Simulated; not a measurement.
**A vibration from a frozen displacement in CaF$_{2}$**

These are results of DFT r2SCAN, scalar-relativistic, plane waves, PAW, not measurements. The runs took a 500 eV cutoff, a Γ-centred 6×6×8 mesh and Gaussian smearing (0.05 eV). No spin polarisation. Energies are free energies at this smearing, counted from the undisturbed cell; pressure is positive in compression.

Zero of the scan (as given, not relaxed at this level; it stands at -3.3 GPa; this form isn't the usual structure):

```
CELL_PARAMETERS angstrom
3.74957 0.00000 0.00000
0.00000 3.74957 0.00000
0.00000 0.00000 3.02289
ATOMIC_POSITIONS crystal
Ca 0.00000 0.00000 0.50000
F 0.00000 0.50000 0.00000
F 0.50000 0.00000 0.00000
```

Every F atom is moved by x along the Cartesian unit vector (1.000, 0.000, 0.000); the cell and all other atoms stay fixed. The cell's volume is 42.50 Å³; the moved atoms weigh 37.997 u together and the others 40.078 u. Some rows repeat others by symmetry and weren't run.

```csv
x (Å),ΔE (meV/cell),total force on the moved atoms along the move (eV/Å),pressure (GPa)
-0.2000,56.43,0.6093,-2.0605
-0.1750,42.39,0.5149,-2.3638
-0.1500,30.63,0.4275,-2.6248
-0.1250,20.96,0.3465,-2.8445
-0.1000,13.26,0.2708,-3.0232
-0.0750,7.39,0.1994,-3.1617
-0.0500,3.26,0.1311,-3.2603
-0.0250,0.81,0.0651,-3.3193
0.0000,0.00,0.0000,-3.3390
0.0250,0.81,-0.0651,-3.3193
0.0500,3.26,-0.1311,-3.2603
0.0750,7.39,-0.1994,-3.1617
0.1000,13.26,-0.2708,-3.0232
0.1250,20.96,-0.3465,-2.8445
0.1500,30.63,-0.4275,-2.6248
0.1750,42.39,-0.5149,-2.3638
0.2000,56.43,-0.6093,-2.0605
```

Question: What frequency belongs to this motion?

Answer: The force constant is k = −dF/dx = 2.604 eV/Å², from the parabola through x = -0.0250, 0 and 0.0250. In every cell the moved atoms swing against the rest, so the mass is μ = m₁m₂/(m₁ + m₂) = 19.505 u, and ν̃ = 521.5 cm⁻¹ × √(|k|/μ) = 191 cm⁻¹, at this cell's pressure of -3.3 GPa. The pattern needn't be a normal mode: ν̃² is then a weighted mean of the squared nonzero frequencies at the zone centre of this cell, taken without macroscopic field, so it lies between the lowest and the highest of them.

Question: How far does the harmonic law reach?

Answer: At x = -0.200 Å, kx²/2 = 52.08 meV against the computed 56.43 meV (+8.4 %): the well stiffens in this direction at large amplitude.

Question: The pressure changes with x². What does that say about the frequency under compression?

Answer: With E = k(V)x²/2, k ∝ V^(−2γ) and x scaling with the cell as V^(1/3), P − P0 = −∂E/∂V = (2γ − 2/3) ΔE/V. At x = 0.0500 Å, V(P − P0) = 42.50 × 0.07865 / 160.2 eV = 20.86 meV and ΔE = 3.26 meV, so γ = 1/3 + V(P − P0)/(2ΔE) = 3.53. This is the Grüneisen parameter of the motion under uniform scaling of the cell: shrinking the cell evenly by 1 % in volume raises the frequency by about 3.53 %.

The F sublattice sits in a single well along this path, and the restoring force grows faster than linearly. The two F atoms contribute differently: each lies in a plane with its nearest Ca neighbours, and the displacement carries one F within that plane, towards some Ca ions and away from others, while the other F leaves its plane at right angles to its Ca–F contacts. Most of the stiffness therefore probably comes from the in-plane atom, whose shortened contacts meet steep closed-shell repulsion, which would also explain the hardening at large amplitude.

The large Grüneisen parameter of 3.53 fits an ionic lattice in which short-range repulsion is partly cancelled by the dipolar Coulomb field. Compression strengthens the repulsion faster than the Coulomb term, so the small difference between them rises steeply; the stretched state of the cell probably accentuates this. The positive curvature doesn't establish dynamic stability, since a stiff in-plane motion could mask a soft or even unstable out-of-plane one.

Run times: 9 of the runs behind this (r2SCAN single point; inputs of 3 atoms) took 4.4 to 24 s of wall time each (median 19 s), on one thread of Arm Neoverse V2 or Intel Xeon at 2.5 GHz (Skylake/Cascade Lake). Launch command: `dft run input.yaml --threads 1 --pin off --max-ram 2560MiB --backend cpu --events-out ev --progress --plain --runs-dir out`. The hosts were shared with other jobs. The program was a development build.
